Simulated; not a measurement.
# FeSb (P6_3/mmc): which electronic and magnetic state is lowest

Which start takes FeSb (P6_3/mmc) lowest in energy?

The COD entry's cell or inner coordinates are ideal or old and differ from later refinements, so a difference from it is no clean test against experiment.

Computed with an electronic-structure code (DFT PBE, scalar-relativistic, plane waves, PAW, unless a step's input says otherwise).

### Step 1. The system as given

Symmetry: P6_3/mmc, No. 194, hexagonal system. Conventional cell: a = 4.060 Å, b = 4.060 Å, c = 5.130 Å, α = 90.00°, β = 90.00°, γ = 120.00°. Around Fe (site symmetry -3m) lie 2 Fe at 2.56 Å and 6 Sb at 2.67 Å. Around Sb (site symmetry -6m2) lie 6 Fe at 2.67 Å.

Structure file:

```xyz
4
Lattice="4.0600 0.0000 0.0000 -2.0300 3.5161 0.0000 0.0000 0.0000 5.1300" Properties=species:S:1:pos:R:3 pbc="T T T"
Fe    0.0000    0.0000    0.0000
Fe    0.0000    0.0000    2.5650
Sb    0.0000    2.3440    1.2825
Sb    2.0300    1.1720    3.8475
```

The cell is the deposited one, not relaxed. An earlier run on this cell at PBE gave -4.18 GPa at 18.308 Å³/atom (10×10×8 mesh), no gap, moments in the atoms' spheres Fe 1.57; Sb -0.07 μB. The cell is stretched at this level.

### Step 2. No spin polarisation

input.yaml

```yaml
crystal:
  lattice:
    - [4.0599984408, -1.0e-10, 0.0]
    - [-2.0299992203, 3.5160617891, 0.0]
    - [0.0, 0.0, 5.1299997475]
  atoms:
    - { symbol: Fe, position: [0.0, 0.0, 0.0] }
    - { symbol: Fe, position: [0.0, 0.0, 0.5] }
    - { symbol: Sb, position: [0.3333333333, 0.6666666667, 0.25] }
    - { symbol: Sb, position: [0.6666666667, 0.3333333333, 0.75] }
basis:
  ecutwfc: 420
  ecutrho_ratio: 4
kpoints:
  mp_grid: { grid: [10, 10, 8] }
hamiltonian:
  xc: pbe
scf:
  occupations: { method: gaussian, width: 0.05 }
output:
  forces: true
  stress: true
  eigenvalues: true
```

The run is started by

```console
$ dft run input.yaml --threads 4 --pin off --max-ram 9216MiB --backend cpu --events-out ev --progress --plain --runs-dir out
```

Log (excerpt; [...] marks lines left out):

```text
Warning: RAYON_NUM_THREADS=4 ignored (pool sized by the plan → 4); use --threads N
[...]
Pseudopotentials: kind: paw
Pseudopotential: Fe, paw, valence charge 16, recommended cutoff 420 eV (normal), Fe.paw
Pseudopotential: Sb, paw, valence charge 15, recommended cutoff 420 eV (normal), Sb.paw
Functional definition: PBE
[...]
Crystal: 4 atoms, lattice volume = 73.232 Å³
Basis set: ecut = 420 eV, 1421 PW (Γ), exchange–correlation on 60×60×72 points (8 copies of the dense FFT grid, shifted against one another)
Bands: 38, of which v1, the nominal top of the filled ones, is band 31 counted from 1 (30 counted from 0)
Symmetry: 24 space group operations
Space group: P63/mmc (ITA 194), of the structure as read, at distance tolerance 4.2e-5 Å
[...]
SCF converged after 7 iterations
Free energy (F): -21929.406627 eV
[...]
E sigma→0 (E₀):  -21929.401375 eV
Entropy (-TS):   -0.010504 eV (-2.626 meV/atom)
Fermi energy:    14.148621 eV
[...]
--- Forces (eV/Å), atoms counted from 1 ---
  atom   1  Fe     0.00000000     0.00000000     0.00000000
  atom   2  Fe     0.00000000    -0.00000000     0.00000000
  atom   3  Sb     0.00000000     0.00000000    -0.00000000
  atom   4  Sb    -0.00000000    -0.00000000     0.00000000
[...]
--- Stress (GPa, compression-positive) ---
       -7.560490       0.000000      -0.000000
        0.000000      -7.560490      -0.000000
       -0.000000      -0.000000      -8.230862
  P = ⅓ Tr σ = -7.7839 GPa (-77.839 kbar)
--- Band table (eV; the first three rows and the last of 70) ---
[...]
```

It took 1.2 s on 4 threads of AMD EPYC 9R45 (Zen 5), shared host; peak memory 0.55 GiB.

Read off: volume 18.308 Å³/atom, pressure -7.78 GPa, no gap.

### Step 3. Antiferromagnetic in the cell, signs +-

Changes to input.yaml since step 2:

```diff
@@ -6,4 +6,4 @@
   atoms:
-    - { symbol: Fe, position: [0.0, 0.0, 0.0] }
-    - { symbol: Fe, position: [0.0, 0.0, 0.5] }
+    - { symbol: Fe, position: [0.0, 0.0, 0.0], spin: 2.5 }
+    - { symbol: Fe, position: [0.0, 0.0, 0.5], spin: -2.5 }
     - { symbol: Sb, position: [0.3333333333, 0.6666666667, 0.25] }
@@ -23 +23,8 @@
   eigenvalues: true
+  populations: true
+  write_density: true
+  write_potential: true
+  elf: true
+  volumetric_format: npy
+magnetization:
+  spin_polarized: true
```

The run is started by

```console
$ dft run input.yaml --threads 4 --pin off --max-ram 9216MiB --backend cpu --events-out ev --progress --plain --runs-dir out
```

Log:

```text
Warning: RAYON_NUM_THREADS=4 ignored (pool sized by the plan → 4); use --threads N
Engine: dft, x86_64-unknown-linux-gnu
[... 4 set-up lines as earlier in the session ...]
  parameter kappa = 0.804
  parameter beta = 0.06672455060314922
  exchange = pbe_x(kappa = kappa, mu = beta*pi^2/3)
  correlation = pbe_c(beta = beta)
Crystal: 4 atoms, lattice volume = 73.232 Å³
Basis set: ecut = 420 eV, 1421 PW (Γ), exchange–correlation on 60×60×72 points (8 copies of the dense FFT grid, shifted against one another)
Bands: 41, of which v1, the nominal top of the filled ones, is band 31 counted from 1 (30 counted from 0)
Symmetry: 12 space group operations
Space group: P-3m1 (ITA 164), of the structure as read, at distance tolerance 4.2e-5 Å
Magnetic group: BNS 194.269 (UNI 1499), of the structure as read, at distance tolerance 4.2e-5 Å
k-points: 94 of 800
Non-local potential: Fe, projectors of the file, l = 0: 3, l = 1: 2, l = 2: 3, l = 3: 1
Non-local potential: Sb, projectors of the file, l = 0: 2, l = 1: 2, l = 2: 2, l = 3: 2
PAW form: soft (Blöchl's): semilocal exchange-correlation on the pseudo side does not see the compensation charge
PAW one-centre angular grid: Fe, 590 points (default); XC on 64 Gauss nodes
PAW one-centre angular grid: Sb, 590 points (default); XC on 64 Gauss nodes
Initial density: superposition of atomic densities (chi_scale 0.1, normalization cell)
Starting moments: Σ|m| = 5 μB on 2 of 4 sites
Starting magnetic order: altermagnet, g-wave, bulk spin-momentum locking; spin-degenerate planes through Γ normal to [0 0 1], [1 -1 0], [1 2 0], [2 1 0] of the run's lattice
Initial wavefunctions: pseudopotential atomic-orbital guess
Functional: x = pbe(κ = 0.804, μ = 0.2195149727645171), c = pbe(β = 0.06672455060314922)
iter 1 solved again at ethr=2.00e-3 eV; its pass at ethr=3.10e-3 eV (dr2=1.24e0 eV) is discarded
SCF iter   1: F=—  HF=-21927.514110 eV  |F-HF|=—  |Δ(HF+E_count)|=         —  Δρ=3.87e-2 (↑3.87e-2 ↓3.86e-2)  dr2=1.25e0  dr2_m=8.16e-1  M=0.002 μB ∫|m|=3.855 μB  β_m=0.30  ethr=2.00e-3  ⟨swp⟩=1.1  Hψ=39467  notcnv=0
Mixer restart at iter 1: flushing history
preconditioner: auto → Kerker (q_TF=auto, 2.654 Å⁻¹)  [metal: Δε(μ)=0.003 eV  Ē_g=18.322 eV  σ=0.050 eV  W_gap=0.03  n_scr=22 (ndim 8)  ℏωp=29.4 eV  f_vac=0.000  D(μ)=8.57/eV (n_scr^D=108)]
spin=Collinear: Kerker preconditioning applied to the charge; magnetization (m = ρ↑ − ρ↓) channel mixes plain (no charge-response kernel on spin).
SCF iter   2: F=—  HF=-21928.161547 eV  |F-HF|=—  |Δ(HF+E_count)|=   6.47e-1  Δρ=3.28e-2 (↑3.28e-2 ↓3.27e-2)  dr2=1.27e0  dr2_m=5.86e-1  M=0.002 μB ∫|m|=3.695 μB  β_m=0.65  ethr=2.00e-3  ⟨swp⟩=2.0  Hψ=9501  notcnv=0
SCF iter   3: F=—  HF=-21929.609948 eV  |F-HF|=—  |Δ(HF+E_count)|=    1.45e0  Δρ=2.55e-2 (↑2.55e-2 ↓2.55e-2)  dr2=4.70e-1  dr2_m=3.66e-1  M=0.003 μB ∫|m|=3.102 μB  β_m=0.36  ethr=2.00e-3  ⟨swp⟩=3.0  Hψ=12900  notcnv=0  defer=601
SCF iter   4: F=—  HF=-21929.464558 eV  |F-HF|=—  |Δ(HF+E_count)|=   1.45e-1  Δρ=1.19e-2 (↑1.19e-2 ↓1.19e-2)  dr2=1.19e-1  dr2_m=7.16e-2  M=0.007 μB ∫|m|=2.826 μB  β_m=0.69  ethr=7.58e-4  ⟨swp⟩=2.1  Hψ=10788  notcnv=0  defer=724
SCF iter   5: F=—  HF=-21929.357585 eV  |F-HF|=—  |Δ(HF+E_count)|=   1.07e-1  Δρ=8.00e-3 (↑6.95e-3 ↓8.00e-3)  dr2=1.32e-1  dr2_m=8.95e-4  M=0.024 μB ∫|m|=2.627 μB  β_m=0.85  ethr=1.93e-4  ⟨swp⟩=2.9  Hψ=11877  notcnv=0  defer=724
SCF iter   6: F=—  HF=-21929.440013 eV  |F-HF|=—  |Δ(HF+E_count)|=   8.24e-2  Δρ=3.19e-3 (↑1.02e-3 ↓3.19e-3)  dr2=5.55e-3  dr2_m=2.35e-3  M=0.074 μB ∫|m|=2.777 μB  β_m=0.92  ethr=1.93e-4  ⟨swp⟩=2.2  Hψ=11876  notcnv=0  defer=702
SCF iter   7: F=—  HF=-21929.542421 eV  |F-HF|=—  |Δ(HF+E_count)|=         —  Δρ=3.19e-2 (↑3.19e-2 ↓3.11e-2)  dr2=1.14e-2  dr2_m=6.60e-1  M=0.887 μB ∫|m|=2.460 μB  β_m=0.92  ethr=8.95e-6  ⟨swp⟩=2.0  Hψ=14637  notcnv=0  defer=702
Mixer restart at iter 7: flushing history
[... 8 lines left out ...]
SCF iter  14: F=—  HF=-21929.766155 eV  |F-HF|=—  |Δ(HF+E_count)|=   2.25e-3  Δρ=1.55e-3 (↑1.14e-3 ↓1.55e-3)  dr2=1.62e-3  dr2_m=7.12e-4  M=2.881 μB ∫|m|=3.510 μB  β_m=0.61  ethr=8.95e-6  ⟨swp⟩=2.0  Hψ=13991  notcnv=0  defer=713
SCF iter  15: F=—  HF=-21929.766849 eV  |F-HF|=—  |Δ(HF+E_count)|=   6.94e-4  Δρ=1.35e-3 (↑6.28e-4 ↓1.35e-3)  dr2=9.92e-4  dr2_m=4.80e-4  M=2.877 μB ∫|m|=3.506 μB  β_m=0.81  ethr=2.62e-6  ⟨swp⟩=1.9  Hψ=8512  notcnv=0  defer=713
SCF iter  16: F=—  HF=-21929.767249 eV  |F-HF|=—  |Δ(HF+E_count)|=   4.00e-4  Δρ=3.39e-4 (↑3.25e-4 ↓3.39e-4)  dr2=4.95e-5  dr2_m=6.26e-5  M=2.874 μB ∫|m|=3.503 μB  β_m=0.90  ethr=1.60e-6  ⟨swp⟩=2.0  Hψ=10993  notcnv=0  defer=713
SCF iter  17: F=—  HF=-21929.767252 eV  |F-HF|=—  |Δ(HF+E_count)|=   3.10e-6  Δρ=2.14e-4 (↑2.07e-4 ↓2.14e-4)  dr2=6.03e-5  dr2_m=1.51e-5  M=2.879 μB ∫|m|=3.510 μB  β_m=0.95  ethr=7.98e-8  ⟨swp⟩=2.2  Hψ=10195  notcnv=0  defer=713
SCF iter  18: F=—  HF=-21929.767248 eV  |F-HF|=—  |Δ(HF+E_count)|=   3.79e-6  Δρ=3.54e-5 (↑2.76e-5 ↓3.54e-5)  dr2=2.53e-6  dr2_m=1.26e-7  M=2.882 μB ∫|m|=3.513 μB  β_m=0.98  ethr=7.98e-8  ⟨swp⟩=2.0  Hψ=9200  notcnv=0  defer=713
SCF iter  19: F=—  HF=-21929.767248 eV  |F-HF|=—  |Δ(HF+E_count)|=   1.55e-9  Δρ=2.04e-5 (↑2.04e-5 ↓1.52e-5)  dr2=6.10e-7  dr2_m=5.88e-8  M=2.882 μB ∫|m|=3.513 μB  β_m=0.97  ethr=4.08e-9  ⟨swp⟩=1.9  Hψ=8416  notcnv=0  defer=713
SCF iter  20: F=—  HF=-21929.767248 eV  |F-HF|=—  |Δ(HF+E_count)|=   7.17e-8  Δρ=5.46e-6 (↑5.46e-6 ↓2.70e-6)  dr2=1.33e-8  dr2_m=9.39e-9  M=2.883 μB ∫|m|=3.514 μB  β_m=0.99  ethr=9.83e-10  ⟨swp⟩=2.0  Hψ=8874  notcnv=0  defer=713
SCF iter  21: F=—  HF=-21929.767248 eV  |F-HF|=—  |Δ(HF+E_count)|=   1.46e-9  Δρ=3.93e-6 (↑1.99e-6 ↓3.93e-6)  dr2=1.51e-8  dr2_m=2.80e-9  M=2.883 μB ∫|m|=3.514 μB  β_m=0.97  ethr=2.14e-11  ⟨swp⟩=2.0  Hψ=11703  notcnv=0  defer=713
SCF iter  22: F=—  HF=-21929.767248 eV  |F-HF|=—  |Δ(HF+E_count)|=  1.06e-10  Δρ=2.22e-6 (↑1.24e-6 ↓2.22e-6)  dr2=6.40e-9  dr2_m=3.59e-10  M=2.883 μB ∫|m|=3.514 μB  β_m=0.87  ethr=2.14e-11  ⟨swp⟩=2.4  Hψ=13440  notcnv=0  defer=713
SCF iter  23: F=-21929.767248 eV  HF=-21929.767248 eV  |F-HF|=7.34e-9  |Δ(HF+E_count)|=  2.26e-10  Δρ=2.52e-6 (↑4.82e-7 ↓2.52e-6)  dr2=7.98e-9  dr2_m=7.21e-10  M=2.883 μB ∫|m|=3.514 μB  ethr=1.03e-11  ⟨swp⟩=11.5  Hψ=48068  notcnv=0
SCF 1 converged in 23 iterations: F = -21929.767248 eV  dr2 = 7.98e-9
WARN: the starting moments were not kept: 1 of 2 ended reversed and 1 kept their direction, counting a site from 0.1 μB. The largest reversed, site 1 (counted from 0, in the order of the report's site_moments_mub), started with -2.5 μB and closes at +1.6e0 μB in its sphere. The starting moments cancel, and the net magnetisation is 2.9e0 μB in size, over 0.1 of its absolute magnetisation of 3.5e0 μB. The SCF closed on another magnetic arrangement than the starting moments describe; that does not show which of the two is lower. To try another start: change the starting moments (crystal.atoms[].spin, magnetization.per_species, magnetization.initial_magnetization, or on a non-collinear deck that types none of these the spinor_matrix: blocks that start its atoms; where the total moment is fixed, keep their sum and leave initial_magnetization as it is; typed ones take the place of any that the run laid by itself, positive ones on a crystal's lanthanoids without a Hubbard term where scf.initial_density.shell_occupations: [] is typed); see also scf.mixing.spin_hold.
SCF converged after 23 iterations
Magnetization: 2.8827 μB (32.4413 up, 29.5587 down)
Absolute magnetization: 3.5151 μB (∫|ρ↑−ρ↓|, with the PAW one-centre terms)
Spin contamination: 0.1142 ħ² per cell (⟨S²⟩ above its minimum at these occupations)
Per-site moments (μB) at R_I (Å): [(1.5667483270224196, 1.0580624479218752), (1.566752411174602, 1.0580624479218752), (-0.06824852865975085, 1.102180795207533), (-0.06824852865975084, 1.102180795207533)]
Free energy (F): -21929.767248 eV
Harris-Foulkes:  -21929.767248 eV  (|F-HF|=7.34e-9)
Internal energy: -21929.760304 eV  (E = F + TS)
E sigma→0 (E₀):  -21929.763776 eV
Entropy (-TS):   -0.006944 eV (-1.736 meV/atom)
Fermi energy:    14.261360 eV
--- Per-component energies (eV) ---
  E_band       = -762.814501
  E_kinetic    = 1120.232690
  E_local      = -7976.574200  (includes V_loc(G=0)·N_el)
  E_nonlocal   = 1168.040407
  E_hartree    = 3510.515758
  E_xc         = -512.641054
  E_vxc        = -496.415064  (∫ρ·V_xc dr)
  E_paw        = -11890.353932  (= ΣΔE_a)
  E_vpaw       = -1599.132227  (= ΣTr[D̂ρ^β])
  E_aug_tail   = 0.001692  (compensation charges beyond the density's cutoff)
  E_ewald      = -7348.981664
  E_smearing   = -0.006944  (= −TS)
  E_closure    = 0.000000  (closes the sum)
  Σ components = -21929.767248   (vs F -21929.767248, Δ=0.00e0)
--- Forces (eV/Å), atoms counted from 1 ---
  atom   1  Fe     0.00000000     0.00000000     0.00000000
  atom   2  Fe    -0.00000000     0.00000000     0.00000000
  atom   3  Sb     0.00000000     0.00000000    -0.00001894
  atom   4  Sb    -0.00000000    -0.00000000     0.00001894
  max |Σ_I F_I| component: 7.89e-31 eV/Å
--- Stress (GPa, compression-positive) ---
       -3.293050       0.000000      -0.000000
        0.000000      -3.293050       0.000000
       -0.000000       0.000000      -5.954878
  P = ⅓ Tr σ = -4.1803 GPa (-41.803 kbar)
--- Band table (eV; the first three rows and the last of 188) ---
  k-point 0 ↑: bands = ["-73.2399", "-73.2195", "-39.5928", "-39.4068", "-39.2270", "-39.2270", "-39.2075", "-39.2075", "-14.7278", "-14.7278", "-14.7130", "-14.6976", "-14.6755", "-14.6755", "-14.6493", "-14.6493", "-14.6476", "-14.6476", "1.9851", "6.3134", "8.6922", "10.4797", "10.4797", "11.3153", "11.7987", "11.7987", "12.6670", "12.6670", "13.2413", "13.2413", "14.9071", "14.9071", "15.0615", "17.1093", "17.1093", "17.3069", "18.1434", "19.7182", "20.7123", "20.7123", "22.5535"]
  k-point 1 ↑: bands = ["-73.2392", "-73.2202", "-39.5858", "-39.4139", "-39.2263", "-39.2263", "-39.2083", "-39.2083", "-14.7264", "-14.7264", "-14.7124", "-14.6981", "-14.6791", "-14.6791", "-14.6477", "-14.6477", "-14.6471", "-14.6471", "2.0726", "5.8287", "9.2550", "10.5375", "10.5375", "11.3843", "11.8407", "11.8407", "12.5432", "12.5432", "13.1110", "13.1110", "14.9107", "15.1348", "15.1348", "17.0965", "17.0965", "17.5215", "17.6696", "19.8996", "20.5556", "20.5556", "22.0928"]
  k-point 2 ↑: bands = ["-73.2369", "-73.2225", "-39.5657", "-39.4342", "-39.2241", "-39.2241", "-39.2104", "-39.2104", "-14.7222", "-14.7222", "-14.7105", "-14.6996", "-14.6873", "-14.6873", "-14.6458", "-14.6458", "-14.6450", "-14.6450", "2.3341", "4.9553", "10.3254", "10.7078", "10.7078", "11.5721", "11.9622", "11.9622", "12.2019", "12.2019", "12.8778", "12.8778", "14.5917", "15.6293", "15.6293", "16.6877", "17.0436", "17.0436", "18.0808", "20.1427", "20.2654", "20.2654", "21.2900"]
  k-point 93 ↓: bands = ["-71.4641", "-71.4641", "-37.6324", "-37.6323", "-37.5643", "-37.5642", "-37.5638", "-37.5638", "-14.7364", "-14.7364", "-14.7211", "-14.7211", "-14.7027", "-14.7027", "-14.6655", "-14.6655", "-14.6626", "-14.6626", "4.9280", "4.9280", "9.1355", "9.1355", "10.0749", "10.0749", "12.8702", "12.8702", "13.6046", "13.6046", "14.0630", "14.0630", "14.6584", "14.6584", "14.9428", "14.9428", "19.0870", "19.0870", "21.6218", "21.6218", "22.3065", "22.3065", "23.4243"]
--- Löwdin populations: 4 sites ---
  site symbol       q [e]    m [muB]
     0     Fe     15.7350     1.6002
     1     Fe     15.7350     1.6002
     2     Sb     15.0464    -0.1378
     3     Sb     15.0464    -0.1378
  spilling = 0.007052 (of n_electrons = 62.000000)
```

Run time: 12 s. Hardware: 4 threads of AMD EPYC 9R45 (Zen 5), shared host; peak memory 0.8 GiB.

Read off: volume 18.308 Å³/atom, pressure -4.18 GPa, a metal on this mesh, moments in the atoms' spheres Fe 1.57; Sb -0.07 μB.

Spin moments on the atoms, as numbers (put along z; the direction is arbitrary without spin–orbit coupling):

| atom | x (μB) | y (μB) | z (μB) |
| --- | --- | --- | --- |
| Fe1 | 0.00 | 0.00 | 1.57 |
| Fe2 | 0.00 | 0.00 | 1.57 |
| Sb3 | 0.00 | 0.00 | -0.07 |
| Sb4 | 0.00 | 0.00 | -0.07 |

Density in a lattice plane of the grid's cell (edges 4.06 and 5.13 Å, at 0.000 of the third edge), which holds Fe.

Ten even steps from '0' (0.16 e/Å³) to '9' (35.69 e/Å³):
```
641000000000000014
210000000000000001
000000000000000000
000000000000000000
000000000000000000
000000000000000000
000000000000000000
210000000000000001
641000000000000014
972000000000000027
641000000000000014
210000000000000001
000000000000000000
000000000000000000
000000000000000000
000000000000000000
000000000000000000
210000000000000001
641000000000000014
972000000000000027
```
Columns run along the first of these edges and rows up along the second, over one cell in 18 and 20 even steps from the bottom left corner. Atoms in the plane (fractional): Fe at (0.00, 0.00), Fe at (0.00, 0.50).

ELF in the same plane.

Ten even steps from ' ' (0.16) to '@' (0.89):
```
%%##==::    ..::::::::::..    ::==##
++==::    ..::--::::::--::..    ::==
....    ..::--------------::..    ..
      ..::====----::----====::..    
....::::--====--::::::--====--::::..
      ..::====----::----====::..    
....    ..::--------------::..    ..
++==::    ..::--::::::--::..    ::==
%%##==::    ..::::::::::..    ::==##
@@%%**::    ..............    ::**%%
%%##==::    ..::::::::::..    ::==##
++==::    ..::--::::::--::..    ::==
....    ..::--------------::..    ..
      ..::====----::----====::..    
....::::--====--::::::--====--::::..
      ..::====----::----====::..    
....    ..::--------------::..    ..
++==::    ..::--::::::--::..    ::==
%%##==::    ..::::::::::..    ::==##
@@%%**::    ..............    ::**%%
```
Columns run along the first of these edges and rows up along the second, over one cell in 18 and 20 even steps from the bottom left corner. Atoms in the plane (fractional): Fe at (0.00, 0.00), Fe at (0.00, 0.50).

Both are smooth fields of the valence electrons: close to the nuclei they are not physical.

Spin density (up less down) in a lattice plane of the grid's cell (edges 4.06 and 5.13 Å, at 0.000 of the third edge), which holds Fe.

Values in e/Å³, 12 rows by 10 columns:
```
 1.07  0.63  0.08  0.01  0.00 -0.01  0.00  0.01  0.08  0.63
 0.03  0.05  0.02  0.00 -0.01 -0.01 -0.01  0.00  0.02  0.05
-0.01 -0.01 -0.01 -0.01 -0.01 -0.01 -0.01 -0.01 -0.01 -0.01
 0.03  0.05  0.02  0.00 -0.01 -0.01 -0.01  0.00  0.02  0.05
 1.07  0.63  0.08  0.01  0.00 -0.01  0.00  0.01  0.08  0.63
 4.02  1.12  0.09  0.01  0.00  0.00  0.00  0.01  0.09  1.12
 1.07  0.63  0.08  0.01  0.00 -0.01  0.00  0.01  0.08  0.63
 0.03  0.05  0.02  0.00 -0.01 -0.01 -0.01  0.00  0.02  0.05
-0.01 -0.01 -0.01 -0.01 -0.01 -0.01 -0.01 -0.01 -0.01 -0.01
 0.03  0.05  0.02  0.00 -0.01 -0.01 -0.01  0.00  0.02  0.05
 1.07  0.63  0.08  0.01  0.00 -0.01  0.00  0.01  0.08  0.63
 4.02  1.12  0.09  0.01  0.00  0.00  0.00  0.01  0.09  1.12
```
Columns run along the first of these edges and rows up along the second, over one cell in 10 and 12 even steps from the bottom left corner. Atoms in the plane (fractional): Fe at (0.00, 0.00), Fe at (0.00, 0.50).

The highest ELF values outside the cores: 0.58 beside Sb, off the lines to its neighbours, 1.3 Å from Sb.

ELF in the plane through atom 1 (Fe) and two of its nearest Sb neighbours, 7.2 Å on a side, that atom in the middle and its first bond to the right.

Ten even steps from ' ' (0.00) to '@' (0.89):
```
==------==++++--::--++++==----====++==--::......::
====------====----====--::....::==++==::::--====--
++====----==--::--==--::        --====..--**@@%%++
--++++====--::..::==--::      ..--====::--**%%%%++
::------::......::====--::::::----====::::------::
::------::::....::--++++++==========------::::::::
==++==========------------======----====++++++++++
++==--------==++==::..::::::::::--====--------==++
==::      ::==++--..--**##++--::--++--::      ::==
--..      ..--++--::==%%@@%%==::--++--..      ..--
==::      ::--++--::--++##**--..--++==::      ::==
++==--------====--::::::::::..::==++==--------==++
++++++++++====----======------------==========++==
::::::::------==========++++++--::....::::------::
::------::::====----::::::--====::......::------::
++%%%%**--::====--..      ::--==::..::--====++++--
++%%@@**--..====--        ::--==--::--==----====++
--====--::::==++==::....::--====----====------====
::......::--==++====----==++++--::--++++==------==
```
Atoms in the plane (Å from the middle): Sb (0.4, 2.6), Sb (2.7, 0.0), Fe (3.1, 2.6), Sb (-2.7, 0.0), Sb (-0.4, -2.6), Fe (0.0, 0.0), Fe (-3.1, -2.6).

(Part 1 of 2 ends here.)
